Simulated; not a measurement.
A run of the program:

input.yaml

```yaml
crystal:
  lattice:
    - [2.877, 0.0, 0.0]
    - [0.0, 2.877, 0.0]
    - [0.0, 0.0, 3.585]
  atoms:
    - { symbol: Pd, position: [0.5, 0.5, 0.5] }
    - { symbol: Mn, position: [0.0, 0.0, 0.0], spin: 3.999, spin_axis: [2.309, 2.309, 2.309] }
hamiltonian:
  xc: pbe0
  pseudopotentials: { kind: paw_fr }
magnetization:
  noncollinear: true
  spin_orbit: true
kpoints:
  mp_grid: { grid: [4, 4, 4] }
scf:
  occupations: { method: fermi_dirac, width: 0.05 }
output:
  forces: true
  stress: true
  eigenvalues: true
  write_density: true
  write_potential: true
  elf: true
  volumetric_format: npy
```

Potentials or basis: built-in PAW.

Run with:

```bash
$ dft run input.yaml --threads 2 --pin off --max-ram 5632MiB --backend cpu --events-out ev --progress --plain --runs-dir out
```

Hardware: 2 threads of Arm Neoverse V2 (shared host).

Question: How long does it take, and how much memory?

Answer: It took 6.3 min on 2 threads of Arm Neoverse V2, on a shared host, peak memory 1.1 GiB. Counts: scf iterations 176, plane waves 575, k points 24, bands 42.
